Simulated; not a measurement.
Input of a run:

The input input.yaml:

```yaml
crystal:
  lattice:
    - [3.8089, 0.0, 0.0]
    - [0.0, 3.8089, 0.0]
    - [0.0, 0.0, 3.8089]
  atoms:
    - { symbol: Ni, position: [0.5, 0.5, 0.0], spin: 2.0 }
    - { symbol: Ni, position: [0.5, 0.0, 0.5], spin: 2.0 }
    - { symbol: Ni, position: [0.0, 0.5, 0.5], spin: 2.0 }
    - { symbol: Mg, position: [0.0, 0.0, 0.0] }
    - { symbol: C, position: [0.5, 0.5, 0.5] }
hamiltonian:
  xc: pbesol
  pseudopotentials: { kind: paw }
magnetization:
  spin_polarized: true
  initial_magnetization: 6.0
  spin_locking: { lock_magnetization: hard }
kpoints:
  mp_grid: { grid: [6, 6, 6] }
scf:
  occupations: { method: fermi_dirac, width: 0.05 }
  lower_state_search: "off"
output:
  forces: true
  stress: true
  eigenvalues: true
```

Potentials or basis: built-in PAW.

Command:

```bash
$ dft run input.yaml --threads 2 --pin off --max-ram 5632MiB --backend cpu --events-out ev --progress --plain --runs-dir out
```

(1) Predict the pressure.

Answers

(1) 19.6 GPa.

Caveat: the total moment is fixed, so each spin has its own Fermi level; the PAW data sets come from PBE, with cores solved anew for the run's functional, which leaves a small shift of forces and pressure; the thresholds are loose for stress.

Timing: the PBEsol single point behind this (5 atoms in its input) needed 1.3 s (wall time) on 2 threads of AMD EPYC 9R45 (Zen 5), with a peak memory of 0.43 GiB. The host was shared with other jobs. The program was a development build.
